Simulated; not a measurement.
# AlGaN$_{2}$: moving N off its site

AlGaN$_{2}$, P3m1, a = 3.145 Å, c = 5.097 Å (as given, not relaxed at this level: -5.0 GPa, forces to 0.18 eV/Å). The structure is a Materials Project entry; whether it is the stable form wasn't checked. The program: LDA, PAW, 420 eV, Γ-centred 12×12×6 mesh on 4 atoms, Gaussian smearing 0.05 eV; no spin polarisation.

```xyz
4
Lattice="3.1453 0.0000 0.0000 -1.5726 2.7239 0.0000 0.0000 0.0000 5.0969" Properties=species:S:1:pos:R:3 pbc="T T T"
Al    0.0000    0.0000    5.0931
Ga    1.5726    0.9080    2.5340
N     1.5726    0.9080    0.5699
N     0.0000    0.0000    3.2017
```

Atom 3 (N) moves by x along the unit vector (0.000, 1.000, 0.000), with its periodic images; all else is held. y is the free energy of the cell over the start, F the force along the path summed over the moved atoms.

```
  x (Å) y (meV) F (eV/Å)
-0.1000     64.1      1.21
-0.0750     37.0      0.95
-0.0500     16.9      0.66
-0.0250      4.3      0.34
 0.0000      0.0      0.00
 0.0250        ?         ?
 0.0500     18.9     -0.78
 0.0750     43.9     -1.22
 0.0875     60.6     -1.46
 0.1000     80.3     -1.70
```

Task: Fit y = c2 x² + c3 x³ + c4 x⁴ to the energies of the other rows, give the force constant, and predict energy and force of the missing row.

Result: Least squares on the rows shown. y = 7148 x² + 8114 x³ + 7264 x⁴. The force constant is 2 c2 = 14.3 eV/Å², for the cell as given, at -5.0 GPa (for all images moving together, not for a lone atom). The force −dy/dx at the missing row is -0.37 eV/Å (computed -0.37). At x = 0.0250 the fit asked for gives 4.6 meV. The run gave 4.6 meV, the same to the digits shown.

Cost: 10 of the runs behind this (LDA single point; inputs of 4 atoms) needed 1.8 to 7.3 s of wall time each (median 5.9 s), on 2 threads of Intel Xeon 6975P-C (Granite Rapids) or virtual AMD Turin (Zen 5). Launch command: `dft run input.yaml --threads 2 --pin off --max-ram 5120MiB --backend cpu --events-out ev --progress --plain --runs-dir out`. The hosts were shared with other jobs. The program was a development build.
